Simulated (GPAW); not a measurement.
Crystal: LiCl.

```
Cl Li
1.0
     0.00000    2.56477    2.56477
     2.56477    0.00000    2.56477
     2.56477    2.56477    0.00000
Cl Li
1 1
Cartesian
  2.5648 2.5648 2.5648
  0.0000 0.0000 0.0000
```

* Program: GPAW 26.7.0
* Task: relaxation of cell and atoms
* Functional: RPBE
* Potentials or basis: the program's PAW data sets (release 1.2.1) made for this functional
* Cutoff: 800 eV
* Basis: pw
* k mesh: 9 × 9 × 9
* Occupations: fermi-dirac, width 0.05 eV
* Spin: no spin polarisation

At the start: pressure 2.3 GPa; volume 16.87 Å³/atom.

Problem. How do energy, volume and symmetry change on relaxing?

Solution. Over 3 steps the energy falls by 8.5 meV/atom and the volume is 18.00 Å³/atom (+6.7 %); space group Fm-3m (No. 225, to 0.05 Å).

Step by step:
```tsv
step	energy change (eV)	largest force (eV/Å)	pressure (GPa)	volume (Å³)
1	0.0000	0.0000	2.34	33.74
2	-0.0025	0.0000	2.14	33.92
3	-0.0170	0.0000	0.15	36.00
```

Final structure:
```cif
data_structure
_symmetry_space_group_name_H-M 'P 1'
_symmetry_Int_Tables_number 1
_cell_length_a 3.7063
_cell_length_b 3.7063
_cell_length_c 3.7063
_cell_angle_alpha 60.000
_cell_angle_beta 60.000
_cell_angle_gamma 60.000
_cell_volume 36.00
loop_
_atom_site_label
_atom_site_type_symbol
_atom_site_fract_x
_atom_site_fract_y
_atom_site_fract_z
_atom_site_occupancy
Cl1 Cl 0.50000 0.50000 0.50000 1
Li1 Li 0.00000 0.00000 0.00000 1
```

Caveat: the real-space grid changes only in steps as the cell moves.

The RPBE cell relaxation behind this (2 atoms in its input) took 38 s (wall time) on one thread of Intel Xeon Platinum 8259CL (Skylake/Cascade Lake). The host was shared, so the time is rough.
